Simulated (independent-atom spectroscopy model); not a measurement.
**Simulated characterisation of CaCN₂**

Density 2.287 g/cm³ (from a cell in the Crystallography Open Database); formula mass 80.1 g/mol; mass fractions Ca 50.0 %, C 15.0 %, N 35.0 %.

**Ion backscattering.** Calculated for a thin film: kinematic factor at the mean atomic weight, Rutherford cross section in the laboratory frame with L'Ecuyer screening, area = atoms × cross section. Energy loss, isotope splitting and nuclear resonances are left out, resolution is ideal, and atoms about as light as the ion give no peak.

Conditions: 2 MeV ⁴He ions, scattering angle 170°.

```tsv
energy (keV)	assignment	relative intensity	kinematic factor	cross section (b/sr)
505	C	7.3	0.2526	0.0375
623	N	21.2	0.3113	0.0545
1344	Ca	100.0	0.6718	0.515
```

**Neutron scattering length density.** Computed from tabulated neutron scattering lengths and cross sections; absorption goes as the wavelength, and magnetic scattering is left out.

Wavelength 2.36 Å.

| Item | Value |
| --- | --- |
| Scattering length density | 5.17 × 10⁻⁶ Å⁻² |
| Critical q | 0.0161 Å⁻¹ |
| Absorption coefficient | 0.0955 cm⁻¹ |
| Incoherent coefficient | 0.0181 cm⁻¹ |
| N × coherent cross section (no crystal structure) | 0.522 cm⁻¹ |
| 1/e length, absorption and incoherent | 88.0 mm |
| X-ray scattering length density at Cu Kα (rₑNΣf₁, Henke) | 19.6 × 10⁻⁶ Å⁻² |
